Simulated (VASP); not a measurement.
# SnO₂: convergence, relaxation with set parts of the cell free

SnO₂, sheet, 3 atoms in the cell. PBEsol, constrained relaxation; PAW potentials O, Sn_d (PBE set). VASP 6.6.1.

Wanted: in-plane lengths a, b within 0.2 %.

The series start from Vacuum (Å): 12; Cutoff ENCUT (eV): 550; k mesh: 6 × 6 × 1; EDIFFG: -0.01. Each series keeps the choices made before it, and each single choice may use up half of a tolerance. Times cover all steps of a run.

## Vacuum (Å)

| Vacuum (Å) | In-plane lengths a, b, largest deviation against the largest value |
|---|---|
| 8 | 0.00031 % |
| 12 | 0.00063 % |
| 16 | 0.00094 % |
| 20 (reference) | 0 % |

Chosen: 8, the loosest value from which every tighter one stays within half of the tolerance.

## Cutoff ENCUT (eV)

| Cutoff ENCUT (eV) | In-plane lengths a, b, largest deviation against the largest value | Time (s) |
|---|---|---|
| 350 | 3.3 % | 112 |
| 400 | 1.2 % | 119 |
| 450 | 0.26 % | 102 |
| 500 | 0.018 % | 97 |
| 550 | 0.0016 % | 140 |
| 600 | 0.023 % | 150 |
| 700 (reference) | 0 % | 165 |

Chosen: 500.

## k mesh

| k mesh | In-plane lengths a, b, largest deviation against the largest value | Time (s) |
|---|---|---|
| 3 × 3 × 1 | 0.26 % | 47 |
| 5 × 5 × 1 | 0.0075 % | 84 |
| 6 × 6 × 1 | 0.0013 % | 97 |
| 8 × 8 × 1 | 0 % | 150 |
| 11 × 11 × 1 (reference) | 0 % | 231 |

Chosen: 5 × 5 × 1.

## EDIFFG

| EDIFFG | In-plane lengths a, b, largest deviation against the largest value | Time (s) |
|---|---|---|
| -0.05 | 0.096 % | 62 |
| -0.02 | 0.061 % | 71 |
| -0.01 | 0.017 % | 84 |
| -0.005 (reference) | 0 % | 100 |

Chosen: -0.05.

## All choices together

| Input | In-plane lengths a, b, largest deviation against the largest value | Time (s) |
|---|---|---|
| cell relaxed without constraints, so the vacuum is free to shrink (naive) | crashed | 593 |
| chosen settings | 0.13 % | 62 |
| reference settings throughout | 0 % | 1451 |

The tolerance is met.

Values of the reference run: In-plane lengths a, b: 3.196, 3.196 Å.

## The input

INCAR.step1:
```
ALGO = Normal ; EDIFF = 1E-7
EDIFFG = -0.05 ; ENCUT = 500
GGA = PS ; IBRION = 2
ISIF = 3 ; ISMEAR = 0
ISYM = 0 ; KPAR = 2
LASPH = T ; LATTICE_CONSTRAINTS = .TRUE. .TRUE. .FALSE.
LCHARG = F ; LREAL = F
LWAVE = F ; NELM = 100
NSW = 50 ; POTIM = 0.5
PREC = Accurate ; SIGMA = 0.05
```

INCAR.step3:
```
ALGO = Normal ; EDIFF = 1E-7
ENCUT = 500 ; GGA = PS
ISIF = 2 ; ISMEAR = 0
ISYM = 0 ; KPAR = 2
LASPH = T ; LCHARG = F
LREAL = F ; LWAVE = F
NELM = 100 ; NSW = 0
PREC = Accurate ; SIGMA = 0.05
```

KPOINTS:
```
Automatic mesh
0
Gamma
  5 5 1
  0 0 0
```

POSCAR.step1:
```
SnO2
1.0
    3.2988700000      0.0000000000      0.0000000000
    1.6494350000      2.8569050000      0.0000000000
    0.0000000000      0.0000000000     10.0334360000
O Sn
2 1
Direct
    0.0058100000      0.0004310000      0.3986850100
    0.6603580000      0.6677880000      0.6013509300
    0.3338330000      0.3317810000      0.4999640600
```

POSCAR.step3:
```
SnO2
1.0
    3.1971445180      0.0028726069      0.0000000000
    1.6010599456      2.7704065211      0.0000000000
    0.0000000000      0.0000000000     10.0334360000
O Sn
2 1
Direct
    0.0005486696      0.9995767574      0.3997726740
    0.6662937037      0.6663372392      0.6002099933
    0.3331586267      0.3340860034      0.5000173327
```

Commands (each step's output is kept before the next begins):
```
cat potpaw_PBE.64/O/POTCAR potpaw_PBE.64/Sn_d/POTCAR > POTCAR
cp INCAR.step1 INCAR
cp POSCAR.step1 POSCAR
mpirun -np 4 vasp_std > vasp.out
cp CONTCAR POSCAR
mpirun -np 4 vasp_std > vasp.out
cp CONTCAR POSCAR
cp INCAR.step3 INCAR
cp POSCAR.step3 POSCAR
mpirun -np 4 vasp_std > vasp.out
```

The chosen input took VASP 6.6.1 62 s on 4 cores (Intel Xeon Platinum 8259CL @ 2.50GHz (Skylake/Cascade Lake)), a shared host.
